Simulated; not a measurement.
# Ta2O5 (P1): further runs

Aim: see how the results for Ta2O5 move with the level of theory and the settings. Levels: BLYP, r2SCAN, PBE. Tasks: band structure.

Program: an electronic-structure code. These are calculated values, not measurements. Logs are shortened: lines on timing, memory, paths and dates and some standing lists are left out, and cuts for length are marked.

### 1 The crystal as given

The typed cell holds 7 atoms: a = 3.401 Å, b = 3.860 Å, c = 8.212 Å, α = 90.75°, β = 94.89°, γ = 90.12°.

The cell comes from a database or a generator and needn't be the stable form of this composition.

### 2 Band structure, BLYP

input.yaml reads:

```yaml
crystal:
  lattice:
    - [3.4007806779, 0.0, 0.0]
    - [-0.0080609508, 3.8602487442, 0.0]
    - [-0.6998625593, -0.108290223, 8.1817118196]
  atoms:
    - { symbol: Ta, position: [0.511287, 0.996231, 0.538261] }
    - { symbol: Ta, position: [0.907262, 0.008562, 0.980151] }
    - { symbol: O, position: [0.580289, 0.000344, 0.773994] }
    - { symbol: O, position: [0.982889, 0.986187, 0.430121] }
    - { symbol: O, position: [0.472474, 0.00858, 0.101431] }
    - { symbol: O, position: [0.493677, 0.493482, 0.54791] }
    - { symbol: O, position: [0.992122, 0.506614, 0.958132] }
hamiltonian:
  xc: blyp
  pseudopotentials: { kind: paw }
kpoints:
  mp_grid: { grid: [6, 5, 3] }
  band_path:
    path:
      - [[0.5, 0.0, 0.0], [0.0, 0.0, 0.0], [0.0, -0.5, 0.0]]
      - [[0.5, -0.5, 0.0], [0.0, 0.0, 0.0], [0.0, 0.5, -0.5]]
      - [[0.5, 0.5, -0.5], [0.0, 0.0, 0.0], [0.0, 0.0, -0.5]]
      - [[0.5, 0.0, -0.5], [0.0, 0.0, 0.0]]
    npoints: 10
scf:
  occupations: { method: fermi_dirac, width: 0.05 }
  n_extra_bands: 17
output:
  forces: true
  stress: true
  eigenvalues: true
  fatbands: true
```

Potentials or basis: built-in PAW.

Launch:

```bash
dft run input.yaml --threads 4 --pin off --max-ram 11264MiB --backend cpu --events-out ev --progress --plain --runs-dir out
```

The log of the run:

```text
Warning: RAYON_NUM_THREADS=4 ignored (pool sized by the plan → 4); use --threads N
scf.n_extra_bands = 17 over 28 filled bands (N_el = 56.0): the run solves 45 bands
Engine: dft, aarch64-unknown-linux-gnu
Pseudopotentials: kind: paw
Pseudopotential: Ta, paw, valence charge 13, recommended cutoff 420 eV (normal), Ta.paw
Pseudopotential: O, paw, valence charge 6, recommended cutoff 420 eV (normal), O.paw
Functional definition: BLYP
  parameter beta = 0.0042
  parameter a = 0.04918
  parameter b = 0.132
  parameter c = 0.2533
  parameter d = 0.349
  exchange = b88_x(beta = beta)
  correlation = lyp_c(a = a, b = b, c = c, d = d)
Crystal: 7 atoms, lattice volume = 107.408 Å³
Basis set: ecut = 420 eV, 2121 PW (Γ), exchange–correlation on 48×54×120 points (8 copies of the dense FFT grid, shifted against one another)
Bands: 45, of which v1, the nominal top of the filled ones, is band 28 counted from 1 (27 counted from 0)
Symmetry: 1 space group operations
Space group: P1 (ITA 1), of the structure as read, at distance tolerance 4.8e-5 Å
k-points: 46 of 90 (time reversal used)
Non-local potential: Ta, projectors of the file, l = 0: 3, l = 1: 2, l = 2: 2, l = 3: 1
Non-local potential: O, projectors of the file, l = 0: 2, l = 1: 2, l = 2: 1
PAW form: soft (Blöchl's): semilocal exchange-correlation on the pseudo side does not see the compensation charge
PAW frozen core: Ta, regenerated for the run's functional, and the local potential with it (the file was generated under x = pbe(κ = 0.804, μ = 0.2195149727645171), c = pbe(β = 0.06672455060314922))
PAW frozen core: O, regenerated for the run's functional, and the local potential with it (the file was generated under x = pbe(κ = 0.804, μ = 0.2195149727645171), c = pbe(β = 0.06672455060314922))
PAW one-centre angular grid: Ta, 590 points (default); XC on 64 Gauss nodes
PAW one-centre angular grid: O, 110 points (default); XC on 64 Gauss nodes
Initial density: superposition of atomic densities (neutral atoms: chi_scale 0, normalization atom), corrected by the library's trained network
Initial wavefunctions: pseudopotential atomic-orbital guess
Functional: x = b88, c = lyp
SCF iter   1: F=—  HF=-22766.947242 eV  |F-HF|=—  |Δ(HF+E_count)|=         —  Δρ=1.89e-2  dr2=2.85e-1  ethr=1.77e-3  ⟨swp⟩=6.0  Hψ=8742  notcnv=0  defer=177
preconditioner: auto → Resta (q_TF=auto, 2.448 Å⁻¹)  ε∞=3.4  [insulator: Δε(μ)=2.940 eV  Ē_g=14.695 eV  σ=0.050 eV  W_gap=1.00  n_scr=24 (ndim 8)  ℏωp=22.7 eV  f_vac=0.164  D(μ)=0.00/eV (n_scr^D=0)  ε∞_Penn≈3.4]
SCF iter   2: F=—  HF=-22766.889321 eV  |F-HF|=—  |Δ(HF+E_count)|=   5.79e-2  Δρ=6.92e-3  dr2=4.90e-2  ethr=5.09e-4  ⟨swp⟩=2.3  Hψ=3468  notcnv=0  defer=418
SCF iter   3: F=—  HF=-22766.879325 eV  |F-HF|=—  |Δ(HF+E_count)|=   1.00e-2  Δρ=1.83e-3  dr2=2.27e-3  ethr=8.75e-5  ⟨swp⟩=2.0  Hψ=2718  notcnv=0  defer=418
SCF iter   4: F=—  HF=-22766.879478 eV  |F-HF|=—  |Δ(HF+E_count)|=   1.53e-4  Δρ=8.30e-4  dr2=7.00e-4  ethr=4.05e-6  ⟨swp⟩=2.0  Hψ=2363  notcnv=0  defer=418
SCF iter   5: F=—  HF=-22766.879386 eV  |F-HF|=—  |Δ(HF+E_count)|=   9.15e-5  Δρ=2.14e-4  dr2=6.19e-5  ethr=1.25e-6  ⟨swp⟩=2.0  Hψ=2459  notcnv=0  defer=418
SCF iter   6: F=—  HF=-22766.879587 eV  |F-HF|=—  |Δ(HF+E_count)|=   2.01e-4  Δρ=6.97e-5  dr2=5.79e-6  ethr=1.11e-7  ⟨swp⟩=2.1  Hψ=2517  notcnv=0  defer=418
SCF iter   7: F=—  HF=-22766.879589 eV  |F-HF|=—  |Δ(HF+E_count)|=   1.42e-6  Δρ=5.27e-5  dr2=2.68e-6  ethr=1.03e-8  ⟨swp⟩=2.0  Hψ=2418  notcnv=0  defer=418
SCF iter   8: F=—  HF=-22766.879589 eV  |F-HF|=—  |Δ(HF+E_count)|=   2.52e-7  Δρ=1.03e-5  dr2=1.01e-7  ethr=4.78e-9  ⟨swp⟩=2.0  Hψ=2413  notcnv=0  defer=418
SCF iter   9: F=-22766.879589 eV  HF=-22766.879589 eV  |F-HF|=6.33e-10  |Δ(HF+E_count)|=   5.35e-8  Δρ=3.55e-6  dr2=1.17e-8  ethr=1.79e-10  ⟨swp⟩=10.7  Hψ=9219  notcnv=0
SCF 1 converged in 9 iterations: F = -22766.879589 eV  dr2 = 1.17e-8
NSCF: frozen V_eff on 74 k-points
SCF converged after 9 iterations
Free energy (F): -22766.879589 eV
Harris-Foulkes:  -22766.879589 eV  (|F-HF|=6.33e-10)
Internal energy: -22766.879589 eV  (E = F + TS)
E sigma→0 (E₀):  -22766.879589 eV
Fermi energy:    7.262130 eV
--- Per-component energies (eV) ---
  E_band       = -597.983961
  E_kinetic    = 1597.099424
  E_local      = -4659.047999  (includes V_loc(G=0)·N_el)
  E_nonlocal   = 272.741275
  E_hartree    = 1728.962076
  E_xc         = -791.740412
  E_vxc        = -859.243397  (∫ρ·V_xc dr)
  E_paw        = -17653.566836  (= ΣΔE_a)
  E_vpaw       = -407.469641  (= ΣTr[D̂ρ^β])
  E_aug_tail   = 0.012784  (compensation charges beyond the density's cutoff)
  E_ewald      = -3261.823055
  E_core_change = 0.483155  (= ΣΔE_core)
  E_smearing   = -0.000000  (= −TS)
  E_closure    = 0.000000  (closes the sum)
  Σ components = -22766.879589   (vs F -22766.879589, Δ=0.00e0)
--- Forces (eV/Å), atoms counted from 1 ---
  atom   1  Ta     0.02185709    -0.04522097     0.12544329
  atom   2  Ta     0.01237216    -0.04014563     0.11680675
  atom   3  O      0.05560074    -0.00693214    -0.16233720
  atom   4  O      0.04311945     0.05484765    -0.19349796
  atom   5  O     -0.08876861     0.05080994     0.16392343
  atom   6  O     -0.02463024     0.00288993    -0.13304132
  atom   7  O     -0.01959547    -0.01635555     0.08282262
  max |Σ_I F_I| component: 1.20e-4 eV/Å
--- Stress (GPa, compression-positive) ---
        3.750687       0.063020       0.212147
        0.063020       3.069199      -0.056917
        0.212147      -0.056917       2.428723
  P = ⅓ Tr σ = 3.0829 GPa (30.829 kbar)
--- Band table (eV; the first three rows and the last of 46) ---
  k-point 0: bands = ["-61.8294", "-61.6952", "-28.5042", "-28.3753", "-28.2857", "-28.2277", "-28.1819", "-28.1114", "-11.7872", "-11.3494", "-10.9151", "-10.7595", "-10.5924", "0.8344", "1.4237", "1.7697", "2.3036", "2.6451", "3.0886", "3.7518", "4.0214", "4.1654", "4.1860", "4.5585", "4.8930", "5.1540", "5.2580", "5.2933", "8.9870", "9.2192", "10.1684", "10.5103", "10.8254", "11.3724", "12.1103", "13.3331", "13.8395", "13.9323", "14.2945", "14.7795", "15.5444", "18.7726", "20.1580", "20.4596", "20.7095"]
  k-point 1: bands = ["-61.8294", "-61.6952", "-28.5037", "-28.3758", "-28.2858", "-28.2277", "-28.1819", "-28.1114", "-11.7527", "-11.4022", "-10.9083", "-10.7506", "-10.5907", "0.8807", "1.3994", "1.7130", "2.2915", "2.7085", "3.0969", "3.7484", "4.0185", "4.1425", "4.1744", "4.5717", "4.8912", "5.1595", "5.2522", "5.2850", "8.9853", "9.2280", "10.3436", "10.5211", "10.8126", "11.5788", "11.9476", "12.8263", "13.7778", "14.0290", "14.1074", "14.4864", "16.9013", "18.5439", "19.2940", "19.8012", "20.8186"]
  k-point 2: bands = ["-61.8291", "-61.6950", "-28.5025", "-28.3735", "-28.2843", "-28.2260", "-28.2204", "-28.1538", "-11.7104", "-11.2619", "-10.7384", "-10.5077", "-10.3291", "0.8479", "1.4390", "1.7702", "2.2054", "2.3638", "2.5873", "2.8463", "2.8987", "3.5493", "4.1688", "4.2127", "4.7138", "5.0644", "5.2217", "5.4545", "9.9059", "9.9770", "10.1437", "10.5701", "11.1210", "11.5977", "12.2801", "13.3709", "13.9210", "14.4474", "14.9970", "15.6922", "15.9110", "18.2210", "19.0012", "19.7729", "20.6092"]
  k-point 45: bands = ["-61.8227", "-61.6881", "-28.5636", "-28.5268", "-28.4416", "-28.3237", "-28.2664", "-28.2040", "-11.0743", "-10.6380", "-10.4163", "-9.6434", "-9.6088", "0.7365", "0.9799", "1.0804", "1.3764", "1.6631", "1.8674", "2.2596", "2.7240", "2.7803", "3.7063", "4.0881", "4.3985", "5.1046", "5.6024", "5.8793", "8.9069", "10.0917", "10.3959", "10.9435", "11.4042", "11.6307", "12.0157", "12.1291", "15.5974", "16.1799", "17.0017", "17.2307", "17.4029", "18.3096", "19.0709", "19.2774", "19.9048"]
```

It took 13 s on 4 threads of Arm Neoverse V2, shared host; peak memory 0.49 GiB.

What came out:

```
Free energy             : -22766.8796 eV
Pressure                : 3.1 GPa
Largest force           : 0.206 eV/Å
Band gap on the k mesh  : 2.68 eV, indirect (least direct gap 3.03 eV)
Band gap along the path : 2.63 eV, indirect (least direct gap 2.93 eV)
```

Forces on the atoms (eV/Å):
```
Ta   0.022 -0.045  0.125
Ta   0.012 -0.040  0.117
O    0.056 -0.007 -0.162
O    0.043  0.055 -0.193
O   -0.089  0.051  0.164
O   -0.025  0.003 -0.133
O   -0.020 -0.016  0.083
```

Stress tensor (GPa, compression positive):
```
 3.75  0.06  0.21
 0.06  3.07 -0.06
 0.21 -0.06  2.43
```

Levels at the corners of the path, in eV from the valence-band top:
```
point  band 24  band 25  band 26  band 27  band 28  band 29  band 30  band 31  band 32  band 33
    X    -1.27    -1.09    -1.07    -0.82    -0.80     2.66     3.10     3.84     4.08     4.43
    Γ    -1.39    -1.06    -0.79    -0.69    -0.66     3.04     3.27     4.22     4.56     4.88
    Y    -2.14    -1.61    -1.52    -0.86     0.00     4.49     5.25     5.62     5.83     6.11
    L    -1.91    -1.46    -0.79    -0.29    -0.05     3.05     4.16     4.35     5.26     5.64
    Γ    -1.39    -1.06    -0.79    -0.69    -0.66     3.04     3.27     4.22     4.56     4.88
    Z    -2.09    -1.65    -1.50    -0.90    -0.01     4.57     5.25     5.63     5.83     6.04
    N    -1.83    -1.58    -0.87    -0.31     0.00     2.93     4.17     4.48     5.27     5.65
    Γ    -1.39    -1.06    -0.79    -0.69    -0.66     3.04     3.27     4.22     4.56     4.88
    M    -1.37    -1.06    -0.79    -0.70    -0.67     3.04     3.28     4.46     4.58     4.86
    R    -1.24    -1.12    -1.10    -0.80    -0.76     2.65     2.96     3.82     4.17     4.45
    Γ    -1.39    -1.06    -0.79    -0.69    -0.66     3.04     3.27     4.22     4.56     4.88
```

Caveat: the pressure holds a Pulay correction of +0.7 GPa for the finite cutoff; spin-orbit coupling is left out, which moves the levels of the heavy elements; the PAW data sets come from PBE, with cores solved anew for the run's functional, which leaves a small shift of forces and pressure.

### 3 Band structure, r2SCAN

Changes to input.yaml since step 2:

```diff
@@ -14,3 +14,3 @@
 hamiltonian:
-  xc: blyp
+  xc: r2scan
   pseudopotentials: { kind: paw }
@@ -32,2 +32,2 @@
   eigenvalues: true
-  fatbands: true
+  fatbands: false
```

Potentials or basis: built-in PAW.

Launch:

```bash
dft run input.yaml --threads 4 --pin off --max-ram 11264MiB --backend cpu --events-out ev --progress --plain --runs-dir out
```

The log of the run:

```text
Warning: RAYON_NUM_THREADS=4 ignored (pool sized by the plan → 4); use --threads N
scf.n_extra_bands = 17 over 28 filled bands (N_el = 56.0): the run solves 45 bands
Engine: dft, aarch64-unknown-linux-gnu
Pseudopotentials: kind: paw
Pseudopotential: Ta, paw, valence charge 13, recommended cutoff 500 eV (meta_gga), Ta.paw
Pseudopotential: O, paw, valence charge 6, recommended cutoff 500 eV (meta_gga), O.paw
Functional definition: r2SCAN
  parameter k0 = 0.174
  parameter k1 = 0.065
  parameter a1 = 4.9479
  exchange = r2scan_x(k0 = k0, k1 = k1, a1 = a1)
  correlation = r2scan_c
Crystal: 7 atoms, lattice volume = 107.408 Å³
Basis set: ecut = 500 eV, 2713 PW (Γ), exchange–correlation on 100×120×240 points (64 copies of the dense FFT grid, shifted against one another)
[... 52 lines left out ...]
  atom   2  Ta    -0.33927515    -0.03336256     0.01687075
  atom   3  O      0.24526296    -0.00302257    -0.22509788
  atom   4  O      0.00380058     0.07060699     0.36879533
  atom   5  O      0.16890950     0.05759977    -0.44568699
  atom   6  O      0.00920087    -0.03390305    -0.15850911
  atom   7  O     -0.14728000    -0.03285674     0.14991138
  max |Σ_I F_I| component: 2.30e-5 eV/Å
--- Stress (GPa, compression-positive) ---
       -5.324358       0.065598       0.103956
        0.065594      -6.338266      -0.062877
        0.103966      -0.062878      -4.699027
  P = ⅓ Tr σ = -5.4539 GPa (-54.539 kbar)
--- Band table (eV; the first three rows and the last of 46) ---
  k-point 0: bands = ["-64.2386", "-64.0906", "-30.2654", "-30.1200", "-30.0161", "-29.9506", "-29.9150", "-29.8330", "-13.5540", "-13.1106", "-12.6939", "-12.5292", "-12.3638", "0.0136", "0.6221", "0.9863", "1.5335", "1.8757", "2.3601", "3.0060", "3.2862", "3.4466", "3.4792", "3.8558", "4.1995", "4.4615", "4.5762", "4.6103", "8.7248", "8.9506", "9.9585", "10.2676", "10.5968", "11.1805", "11.9006", "13.2435", "13.6368", "13.8522", "14.0816", "14.6961", "15.3999", "18.7555", "20.2615", "20.4652", "20.6785"]
  k-point 1: bands = ["-64.2386", "-64.0906", "-30.2648", "-30.1205", "-30.0162", "-29.9506", "-29.9150", "-29.8330", "-13.5208", "-13.1620", "-12.6879", "-12.5199", "-12.3619", "0.0576", "0.6023", "0.9312", "1.5085", "1.9475", "2.3666", "3.0053", "3.2880", "3.4240", "3.4635", "3.8685", "4.1972", "4.4667", "4.5704", "4.6015", "8.7230", "8.9591", "10.1479", "10.2784", "10.5840", "11.3696", "11.7501", "12.6756", "13.6509", "13.8954", "13.9617", "14.3142", "16.8200", "18.5286", "19.2959", "19.8425", "20.8109"]
  k-point 2: bands = ["-64.2383", "-64.0904", "-30.2636", "-30.1181", "-30.0147", "-29.9590", "-29.9488", "-29.8820", "-13.4822", "-13.0266", "-12.5060", "-12.2691", "-12.0886", "0.0268", "0.6370", "0.9876", "1.4406", "1.5940", "1.8026", "2.0966", "2.1283", "2.8340", "3.4523", "3.4998", "4.0390", "4.3757", "4.5299", "4.7808", "9.6455", "9.7254", "9.9019", "10.3506", "10.9092", "11.4226", "12.1065", "13.2815", "13.8342", "14.2845", "14.8828", "15.5413", "15.8068", "18.1943", "18.8891", "19.7991", "20.6917"]
  k-point 45: bands = ["-64.2313", "-64.0826", "-30.3239", "-30.2769", "-30.1889", "-30.0597", "-30.0135", "-29.9422", "-12.8439", "-12.4081", "-12.1792", "-11.3865", "-11.3490", "-0.1351", "0.1680", "0.3002", "0.6136", "0.9104", "1.0996", "1.4829", "1.9541", "2.0525", "3.0257", "3.3579", "3.6801", "4.4172", "4.9293", "5.2155", "8.6329", "9.8458", "10.1592", "10.7179", "11.1875", "11.4422", "11.8220", "11.9356", "15.5427", "15.9099", "16.8647", "17.0452", "17.3517", "18.1749", "19.1765", "19.3542", "19.9540"]
```

Wall time 20 s (4 threads of Arm Neoverse V2, shared host); peak memory 0.67 GiB.

Results:

```yaml
Free_energy: -22738.8714 eV
Pressure: -5.5 GPa
Largest_force: 0.480 eV/Å
Band_gap_on_the_k_mesh: 3.07 eV, indirect (least direct gap 3.42 eV)
Band_gap_along_the_path: 3.02 eV, indirect (least direct gap 3.32 eV)
```

Forces in eV/Å, atoms in the order of the input:
```
Ta   0.059 -0.025  0.294
Ta  -0.339 -0.033  0.017
O    0.245 -0.003 -0.225
O    0.004  0.071  0.369
O    0.169  0.058 -0.446
O    0.009 -0.034 -0.159
O   -0.147 -0.033  0.150
```

Levels at the corners of the path, in eV from the valence-band top:
| point | band 26 | band 27 | band 28 | band 29 | band 30 | band 31 |
| --- | --- | --- | --- | --- | --- | --- |
| X | -1.11 | -0.87 | -0.82 | 3.05 | 3.48 | 4.25 |
| Γ | -0.83 | -0.71 | -0.68 | 3.43 | 3.66 | 4.67 |
| Y | -1.55 | -0.89 | 0.00 | 4.98 | 5.66 | 6.06 |
| L | -0.81 | -0.30 | -0.05 | 3.43 | 4.57 | 4.78 |
| Γ | -0.83 | -0.71 | -0.68 | 3.43 | 3.66 | 4.67 |
| Z | -1.53 | -0.93 | -0.01 | 5.06 | 5.66 | 6.07 |
| N | -0.89 | -0.32 | 0.00 | 3.32 | 4.58 | 4.91 |
| Γ | -0.83 | -0.71 | -0.68 | 3.43 | 3.66 | 4.67 |
| M | -0.82 | -0.72 | -0.69 | 3.43 | 3.67 | 4.93 |
| R | -1.15 | -0.84 | -0.78 | 3.04 | 3.34 | 4.22 |
| Γ | -0.83 | -0.71 | -0.68 | 3.43 | 3.66 | 4.67 |

Caveat: the k mesh misses the band edges, so the gap on the mesh is wider than the one along the path; spin-orbit coupling is left out, which moves the levels of the heavy elements; the PAW data sets come from PBE, with cores solved anew for the run's functional, which leaves a small shift of forces and pressure.

(Part 1 of 2 ends here.)
